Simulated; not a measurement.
# CrB2 (P6/mmm): a series of runs

One crystal, CrB2, is run at these levels: LDA, PBE; tasks: single point.

Everything below comes from runs of the program. Logs are shortened: lines on timing, memory, paths and dates and some standing lists are left out, and cuts for length are marked.

## (1) The crystal as given

It takes space group P6/mmm (No. 191, hexagonal). Conventional cell: a = 2.970 Å, b = 2.970 Å, c = 3.070 Å, α = 90.00°, β = 90.00°, γ = 120.00°. Cr (site symmetry 6/mmm) is surrounded by 12 B at 2.30 Å. Around B (site symmetry -6m2) lie 3 B at 1.71 Å.

## (2) Single point, LDA, collinear spin, ferromagnetic start

Contents of input.yaml:

```yaml
crystal:
  lattice:
    - [2.97, 0.0, 0.0]
    - [-1.485, 2.5720954492, 0.0]
    - [0.0, 0.0, 3.07]
  atoms:
    - { symbol: Cr, position: [0.0, 0.0, 0.0], spin: 3.0 }
    - { symbol: B, position: [0.6666666667, 0.3333333333, 0.5] }
    - { symbol: B, position: [0.3333333333, 0.6666666667, 0.5] }
hamiltonian:
  xc: lda
  pseudopotentials: { kind: paw }
magnetization:
  spin_polarized: true
kpoints:
  mp_grid: { grid: [10, 10, 9] }
scf:
  occupations: { method: gaussian, width: 0.05 }
output:
  forces: true
  stress: true
  eigenvalues: true
```

Potentials or basis: built-in PAW.

Run with:

```sh
$ dft run input.yaml --threads 2 --pin off --max-ram 5632MiB --backend cpu --events-out ev --progress --plain --runs-dir out
```

The log of the run:

```text
Warning: RAYON_NUM_THREADS=2 ignored (pool sized by the plan → 2); use --threads N
Engine: dft, x86_64-unknown-linux-gnu
Pseudopotentials: kind: paw
Pseudopotential: Cr, paw, valence charge 14, recommended cutoff 420 eV (normal), Cr.paw
Pseudopotential: B, paw, valence charge 3, recommended cutoff 420 eV (normal), B.paw
Functional definition: SPW92
  exchange = slater_x
  correlation = pw_c
Crystal: 3 atoms, lattice volume = 23.452 Å³
Basis set: ecut = 420 eV, 443 PW (Γ)
Bands: 16, of which v1, the nominal top of the filled ones, is band 10 counted from 1 (9 counted from 0)
Symmetry: 24 space group operations
Space group: P6/mmm (ITA 191), of the structure as read, at distance tolerance 2.9e-5 Å
Magnetic group: BNS 191.233 (UNI 1463), of the structure as read, at distance tolerance 2.9e-5 Å
k-points: 70 of 900
Non-local potential: Cr, projectors of the file, l = 0: 3, l = 1: 2, l = 2: 3, l = 3: 1
Non-local potential: B, projectors of the file, l = 0: 2, l = 1: 2, l = 2: 1
PAW form: soft (Blöchl's): semilocal exchange-correlation on the pseudo side does not see the compensation charge
PAW frozen core: Cr, regenerated for the run's functional, and the local potential with it (the file was generated under x = pbe(κ = 0.804, μ = 0.2195149727645171), c = pbe(β = 0.06672455060314922))
PAW frozen core: B, regenerated for the run's functional, and the local potential with it (the file was generated under x = pbe(κ = 0.804, μ = 0.2195149727645171), c = pbe(β = 0.06672455060314922))
PAW one-centre angular grid: Cr, 590 points (default); XC on 64 Gauss nodes
PAW one-centre angular grid: B, 110 points (default); XC on 64 Gauss nodes
Initial density: superposition of atomic densities (chi_scale 0.1, normalization cell)
Starting moments: Σ|m| = 3 μB on 1 of 3 sites
Initial wavefunctions: pseudopotential atomic-orbital guess
Functional: x = slater, c = lda
SCF iter   1: F=—  HF=-3629.820324 eV  |F-HF|=—  |Δ(HF+E_count)|=         —  Δρ=2.77e-1 (↑2.77e-1 ↓6.93e-2)  dr2=2.18e1  dr2_m=4.87e0  M=0.295 μB ∫|m|=0.300 μB  β_m=0.30  ethr=3.10e-3  ⟨swp⟩=4.1  Hψ=9665  notcnv=0
Mixer restart at iter 1: flushing history
preconditioner: auto → none  [metal: Δε(μ)=0.010 eV  Ē_g=10.880 eV  σ=0.050 eV  W_gap=0.12  n_scr=8 (ndim 8)  ℏωp=26.6 eV  f_vac=0.000  D(μ)=2.03/eV (n_scr^D=20)  sad-step TF]
SCF iter   2: F=—  HF=-3625.411740 eV  |F-HF|=—  |Δ(HF+E_count)|=    4.41e0  Δρ=1.44e-1 (↑1.44e-1 ↓5.52e-2)  dr2=5.81e0  dr2_m=1.71e0  M=0.548 μB ∫|m|=0.549 μB  β_m=0.45  ethr=3.10e-3  ⟨swp⟩=3.0  Hψ=5981  notcnv=0  defer=166
SCF iter   3: F=—  HF=-3623.215134 eV  |F-HF|=—  |Δ(HF+E_count)|=    2.20e0  Δρ=3.40e-2 (↑3.40e-2 ↓1.38e-2)  dr2=8.71e-2  dr2_m=8.85e-2  M=1.215 μB ∫|m|=1.247 μB  β_m=0.50  ethr=3.10e-3  ⟨swp⟩=2.9  Hψ=4956  notcnv=0  defer=169
SCF iter   4: F=—  HF=-3623.437227 eV  |F-HF|=—  |Δ(HF+E_count)|=   2.22e-1  Δρ=2.04e-2 (↑2.04e-2 ↓1.01e-2)  dr2=1.83e-1  dr2_m=1.02e-2  M=1.183 μB ∫|m|=1.245 μB  β_m=0.47  ethr=4.35e-4  ⟨swp⟩=2.2  Hψ=5274  notcnv=0  defer=175
SCF iter   5: F=—  HF=-3623.564567 eV  |F-HF|=—  |Δ(HF+E_count)|=   1.27e-1  Δρ=1.49e-2 (↑1.11e-2 ↓1.49e-2)  dr2=7.90e-3  dr2_m=3.55e-2  M=1.017 μB ∫|m|=1.070 μB  β_m=0.73  ethr=4.35e-4  ⟨swp⟩=2.3  Hψ=4190  notcnv=0  defer=175
SCF iter   6: F=—  HF=-3623.606997 eV  |F-HF|=—  |Δ(HF+E_count)|=   4.24e-2  Δρ=1.39e-2 (↑1.39e-2 ↓4.67e-3)  dr2=2.64e-2  dr2_m=1.64e-2  M=0.906 μB ∫|m|=0.941 μB  β_m=0.63  ethr=3.95e-5  ⟨swp⟩=2.0  Hψ=5087  notcnv=0  defer=174
SCF iter   7: F=—  HF=-3623.601157 eV  |F-HF|=—  |Δ(HF+E_count)|=   5.84e-3  Δρ=5.61e-3 (↑5.61e-3 ↓1.66e-3)  dr2=4.89e-3  dr2_m=2.55e-3  M=0.912 μB ∫|m|=0.948 μB  β_m=0.79  ethr=3.95e-5  ⟨swp⟩=2.8  Hψ=4009  notcnv=0  defer=174
SCF iter   8: F=—  HF=-3623.600759 eV  |F-HF|=—  |Δ(HF+E_count)|=   3.98e-4  Δρ=8.16e-4 (↑8.16e-4 ↓2.70e-4)  dr2=2.71e-4  dr2_m=2.37e-5  M=0.909 μB ∫|m|=0.946 μB  β_m=0.76  ethr=2.45e-5  ⟨swp⟩=2.4  Hψ=3345  notcnv=0  defer=174
SCF iter   9: F=—  HF=-3623.600775 eV  |F-HF|=—  |Δ(HF+E_count)|=   1.55e-5  Δρ=2.69e-4 (↑2.42e-4 ↓2.69e-4)  dr2=5.32e-7  dr2_m=1.39e-5  M=0.909 μB ∫|m|=0.945 μB  β_m=0.82  ethr=1.35e-6  ⟨swp⟩=2.5  Hψ=3131  notcnv=0  defer=174
SCF iter  10: F=—  HF=-3623.600773 eV  |F-HF|=—  |Δ(HF+E_count)|=   2.06e-6  Δρ=5.85e-5 (↑2.87e-5 ↓5.85e-5)  dr2=1.77e-6  dr2_m=8.81e-8  M=0.910 μB ∫|m|=0.946 μB  β_m=0.78  ethr=2.66e-9  ⟨swp⟩=2.3  Hψ=3713  notcnv=0  defer=174
SCF iter  11: F=—  HF=-3623.600773 eV  |F-HF|=—  |Δ(HF+E_count)|=   9.48e-8  Δρ=1.12e-5 (↑1.12e-5 ↓9.02e-6)  dr2=1.57e-8  dr2_m=1.82e-8  M=0.909 μB ∫|m|=0.946 μB  β_m=0.80  ethr=2.66e-9  ⟨swp⟩=2.4  Hψ=3541  notcnv=0  defer=174
SCF iter  12: F=—  HF=-3623.600773 eV  |F-HF|=—  |Δ(HF+E_count)|=   1.07e-8  Δρ=3.40e-6 (↑2.44e-6 ↓3.40e-6)  dr2=8.96e-9  dr2_m=1.62e-10  M=0.909 μB ∫|m|=0.946 μB  β_m=0.88  ethr=7.87e-11  ⟨swp⟩=2.7  Hψ=3557  notcnv=0  defer=174
SCF iter  13: F=-3623.600773 eV  HF=-3623.600773 eV  |F-HF|=1.05e-10  |Δ(HF+E_count)|=   1.31e-9  Δρ=4.48e-7 (↑4.21e-7 ↓4.48e-7)  dr2=1.09e-10  dr2_m=1.01e-11  M=0.909 μB ∫|m|=0.946 μB  ethr=4.48e-11  ⟨swp⟩=5.8  Hψ=9027  notcnv=0
SCF 1 converged in 13 iterations: F = -3623.600773 eV  dr2 = 1.09e-10
SCF converged after 13 iterations
Magnetization: 0.9092 μB (10.4546 up, 9.5454 down)
Absolute magnetization: 0.9457 μB (∫|ρ↑−ρ↓|, with the PAW one-centre terms)
Spin contamination: 0.0078 ħ² per cell (⟨S²⟩ above its minimum at these occupations)
Per-site moments (μB) at R_I (Å): [(0.8439923853753183, 0.9493349419585858), (-0.005417112687570332, 0.7073262485354702), (-0.005417112687570344, 0.7073262485354702)]
Free energy (F): -3623.600773 eV
Harris-Foulkes:  -3623.600773 eV  (|F-HF|=1.05e-10)
Internal energy: -3623.597677 eV  (E = F + TS)
E sigma→0 (E₀):  -3623.599225 eV
Entropy (-TS):   -0.003096 eV (-1.032 meV/atom)
Fermi energy:    16.215437 eV
--- Per-component energies (eV) ---
  E_band       = -141.256330
  E_kinetic    = 445.708595
  E_local      = -1470.497675  (includes V_loc(G=0)·N_el)
  E_nonlocal   = 107.505687
  E_hartree    = 639.905526
  E_xc         = -204.413134
  E_vxc        = -256.313155  (∫ρ·V_xc dr)
  E_paw        = -1286.910122  (= ΣΔE_a)
  E_vpaw       = -247.470771  (= ΣTr[D̂ρ^β])
  E_aug_tail   = 0.000384  (compensation charges beyond the density's cutoff)
  E_ewald      = -1855.353730
  E_core_change = 0.456793  (= ΣΔE_core)
  E_smearing   = -0.003096  (= −TS)
  E_closure    = -0.000000  (closes the sum)
  Σ components = -3623.600773   (vs F -3623.600773, Δ=0.00e0)
--- Forces (eV/Å), atoms counted from 1 ---
  atom   1  Cr    -0.00000000     0.00000000     0.00000000
  atom   2  B     -0.00000000     0.00000000     0.00000000
  atom   3  B      0.00000000     0.00000000    -0.00000000
  max |Σ_I F_I| component: 7.40e-17 eV/Å
--- Stress (GPa, compression-positive) ---
      -18.187868       0.000000      -0.000000
        0.000000     -18.187868      -0.000000
       -0.000000      -0.000000     -22.272568
  P = ⅓ Tr σ = -19.5494 GPa (-195.494 kbar)
--- Band table (eV; the first three rows and the last of 140) ---
  k-point 0 ↑: bands = ["-55.6281", "-27.3768", "-27.2335", "-27.2335", "1.6038", "12.3966", "12.3966", "12.6627", "13.4111", "15.7881", "15.7881", "18.3103", "18.3103", "21.4259", "21.4259", "23.5474"]
  k-point 1 ↑: bands = ["-55.6272", "-27.3885", "-27.2325", "-27.2325", "1.7739", "11.6105", "12.5316", "12.5316", "14.1135", "15.5342", "15.5342", "18.0708", "18.0708", "21.8969", "21.8969", "23.4220"]
  k-point 2 ↑: bands = ["-55.6250", "-27.4181", "-27.2300", "-27.2300", "2.2611", "10.0513", "12.9289", "12.9289", "14.8393", "15.0024", "15.0024", "17.4148", "17.4148", "23.0382", "23.0382", "23.1468"]
  k-point 69 ↓: bands = ["-54.6711", "-26.5313", "-26.4974", "-26.4051", "6.6711", "7.6735", "9.5592", "11.8068", "12.2118", "17.3671", "18.1621", "18.6254", "19.0815", "19.6157", "22.1471", "27.0101"]
```

Wall time 2.6 s (2 threads of AMD EPYC 7R13 (Zen 3), shared host); peak memory 0.37 GiB.

Results:

```yaml
Free_energy: -3623.6008 eV
Pressure: -19.5 GPa
Band_gap_on_the_k_mesh: none (metal or under the smearing width)
Net_moment: 0.91 μB per cell
Absolute_moment: 0.95 μB per cell
Site_moments: Cr +0.84; B -0.01 μB
```

Caveat: so large a pressure means that the cell lies far from this level's equilibrium, or that cutoff or potentials fall short; the pressure holds a Pulay correction of +0.3 GPa for the finite cutoff; a cell with one magnetic atom can't hold antiferromagnetic order, which such compounds often take; the PAW data sets come from PBE, with cores solved anew for the run's functional, which leaves a small shift of forces and pressure.

## (3) Single point, PBE, collinear spin, ferromagnetic start

Changes to input.yaml since step 2:

```diff
@@ -10,3 +10,3 @@
 hamiltonian:
-  xc: lda
+  xc: pbe
   pseudopotentials: { kind: paw }
@@ -17,3 +17,3 @@
 scf:
-  occupations: { method: gaussian, width: 0.05 }
+  occupations: { method: gaussian, width: 0.1 }
 output:
```

Potentials or basis: built-in PAW.

Run with:

```sh
$ dft run input.yaml --threads 2 --pin off --max-ram 5632MiB --backend cpu --events-out ev --progress --plain --runs-dir out
```

The log of the run:

```text
Warning: RAYON_NUM_THREADS=2 ignored (pool sized by the plan → 2); use --threads N
Engine: dft, x86_64-unknown-linux-gnu
Pseudopotentials: kind: paw
Pseudopotential: Cr, paw, valence charge 14, recommended cutoff 420 eV (normal), Cr.paw
Pseudopotential: B, paw, valence charge 3, recommended cutoff 420 eV (normal), B.paw
Functional definition: PBE
  parameter kappa = 0.804
  parameter beta = 0.06672455060314922
  exchange = pbe_x(kappa = kappa, mu = beta*pi^2/3)
  correlation = pbe_c(beta = beta)
Crystal: 3 atoms, lattice volume = 23.452 Å³
Basis set: ecut = 420 eV, 443 PW (Γ), exchange–correlation on 40×40×48 points (8 copies of the dense FFT grid, shifted against one another)
Bands: 16, of which v1, the nominal top of the filled ones, is band 10 counted from 1 (9 counted from 0)
Symmetry: 24 space group operations
Space group: P6/mmm (ITA 191), of the structure as read, at distance tolerance 2.9e-5 Å
Magnetic group: BNS 191.233 (UNI 1463), of the structure as read, at distance tolerance 2.9e-5 Å
k-points: 70 of 900
Non-local potential: Cr, projectors of the file, l = 0: 3, l = 1: 2, l = 2: 3, l = 3: 1
Non-local potential: B, projectors of the file, l = 0: 2, l = 1: 2, l = 2: 1
PAW form: soft (Blöchl's): semilocal exchange-correlation on the pseudo side does not see the compensation charge
PAW one-centre angular grid: Cr, 590 points (default); XC on 64 Gauss nodes
PAW one-centre angular grid: B, 110 points (default); XC on 64 Gauss nodes
Initial density: superposition of atomic densities (chi_scale 0.1, normalization cell)
Starting moments: Σ|m| = 3 μB on 1 of 3 sites
Initial wavefunctions: pseudopotential atomic-orbital guess
Functional: x = pbe(κ = 0.804, μ = 0.2195149727645171), c = pbe(β = 0.06672455060314922)
[... 19 lines left out ...]
Spin contamination: 0.0170 ħ² per cell (⟨S²⟩ above its minimum at these occupations)
Per-site moments (μB) at R_I (Å): [(1.1767934901459813, 0.9493349419585858), (-0.012248850458545965, 0.7073262485354702), (-0.012248850458545955, 0.7073262485354702)]
Free energy (F): -3690.594947 eV
Harris-Foulkes:  -3690.594947 eV  (|F-HF|=1.97e-9)
Internal energy: -3690.585313 eV  (E = F + TS)
E sigma→0 (E₀):  -3690.590130 eV
Entropy (-TS):   -0.009634 eV (-3.211 meV/atom)
Fermi energy:    16.480061 eV
--- Per-component energies (eV) ---
  E_band       = -138.817907
  E_kinetic    = 445.349354
  E_local      = -1464.172613  (includes V_loc(G=0)·N_el)
  E_nonlocal   = 102.158693
  E_hartree    = 640.437704
  E_xc         = -205.741831
  E_vxc        = -256.881903  (∫ρ·V_xc dr)
  E_paw        = -1353.263292  (= ΣΔE_a)
  E_vpaw       = -246.145087  (= ΣTr[D̂ρ^β])
  E_aug_tail   = 0.000403  (compensation charges beyond the density's cutoff)
  E_ewald      = -1855.353730
  E_smearing   = -0.009634  (= −TS)
  E_closure    = -0.000000  (closes the sum)
  Σ components = -3690.594947   (vs F -3690.594947, Δ=0.00e0)
--- Forces (eV/Å), atoms counted from 1 ---
  atom   1  Cr    -0.00000000    -0.00000000     0.00000000
  atom   2  B     -0.00000000    -0.00000000     0.00000000
  atom   3  B      0.00000000     0.00000000    -0.00000000
  max |Σ_I F_I| component: 5.55e-17 eV/Å
--- Stress (GPa, compression-positive) ---
       -3.470054       0.000000      -0.000000
        0.000000      -3.470054      -0.000000
       -0.000000      -0.000000      -6.230951
  P = ⅓ Tr σ = -4.3904 GPa (-43.904 kbar)
--- Band table (eV; the first three rows and the last of 140) ---
  k-point 0 ↑: bands = ["-56.1494", "-27.5636", "-27.4143", "-27.4143", "1.7381", "12.6355", "12.6355", "12.7558", "13.6946", "16.0485", "16.0485", "18.5471", "18.5471", "21.7242", "21.7242", "23.7226"]
  k-point 1 ↑: bands = ["-56.1486", "-27.5749", "-27.4133", "-27.4133", "1.9078", "11.8030", "12.7697", "12.7697", "14.2749", "15.7961", "15.7961", "18.3100", "18.3100", "22.1949", "22.1949", "23.6336"]
  k-point 2 ↑: bands = ["-56.1465", "-27.6035", "-27.4109", "-27.4109", "2.3931", "10.2725", "13.1641", "13.1641", "14.9276", "15.2671", "15.2671", "17.6606", "17.6606", "23.3379", "23.3379", "23.4275"]
  k-point 69 ↓: bands = ["-54.7823", "-26.3000", "-26.2668", "-26.1738", "6.8344", "7.8620", "9.8153", "12.0971", "12.5523", "18.0905", "18.6863", "19.0440", "19.4938", "20.0792", "22.5520", "27.3187"]
```

Run time: 2.2 s. Hardware: 2 threads of AMD EPYC 7R13 (Zen 3), shared host; peak memory 0.38 GiB.

What came out:

```
Free energy            : -3690.5949 eV
Pressure               : -4.4 GPa
Band gap on the k mesh : none (metal or under the smearing width)
Net moment             : 1.24 μB per cell
Absolute moment        : 1.33 μB per cell
Site moments           : Cr +1.18; B -0.01 μB
```

Caveat: a cell with one magnetic atom can't hold antiferromagnetic order, which such compounds often take.
